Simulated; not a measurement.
How much do the gradients of K2MoO4 depend on the method?

Cell: a Materials Project structure (computed, not necessarily an observed phase), atoms as given.

Space group C2/m (No. 12); a = 12.3385, b = 6.0384, c = 7.5069 Å, β = 115.59°.

```
site  Wyckoff  site symmetry       x       y       z
  K1       4i              m  0.4907  0.0000  0.7654
  K3       4i              m  0.8448  0.0000  0.2511
  Mo       4i              m  0.8243  0.0000  0.7740
  O7       8j              1  0.3576  0.2613  0.9246
 O11       4i              m  0.0879  0.0000  0.3605
 O13       4i              m  0.6679  0.0000  0.6179
```

One atom of each set is listed; the run and its k-mesh use a cell of 14 atoms with edges of 6.87, 6.87, 7.51 Å.

First run. All values are calculated (DFT, PBE, plane waves and PAW, scalar-relativistic, 420 eV cutoff, Γ-centred 4×4×3 k-points, Fermi–Dirac smearing 0.02 eV), not measured.

| site | V_zz (10²¹ V/m²) | η |
| --- | --- | --- |
| K1 | -1.75 | 0.45 |
| K3 | -1.82 | 0.97 |
| Mo | -3.06 | 0.49 |
| O7 | -1.27 | 0.86 |
| O11 | 1.16 | 0.57 |
| O13 | 1.16 | 0.33 |

Second run. The same atoms and settings, except that the functional is r2SCAN and the cutoff is 500 eV.

(1) What does the second run give?

## Answers

(1) 

| site | V_zz | η | change of V_zz |
| --- | --- | --- | --- |
| K1 | -1.85 | 0.47 | -0.10 |
| K3 | -1.92 | 0.98 | -0.10 |
| Mo | -3.13 | 0.44 | -0.07 |
| O7 | -1.38 | 0.98 | -0.11 |
| O11 | 1.32 | 0.56 | +0.16 |
| O13 | 1.27 | 0.34 | +0.11 |

The largest change of V_zz is on O11, from 1.16 to 1.32. In per cent, |V_zz| changes by +6 on K, +2 on Mo, +9 to +13 on O (all sites that start above 0.5).

Without spin–orbit coupling (the program notes it for Mo) the gradients can shift by some per cent, and by up to a factor of two, as the program warns.
For the first run: The largest force is 0.4 eV/Å, so the atoms aren't at the calculated equilibrium and relaxing them would move these values.

Of two timed runs behind this (inputs of 14 atoms), the shorter took 24 s of wall time and the longer 53 s, on one thread of Arm Neoverse V2. Launch command: `dft run input.yaml --threads 1 --pin off --max-ram 2560MiB --backend cpu --events-out ev --progress --plain --runs-dir out`. The hosts were shared with other jobs. The program was a development build.
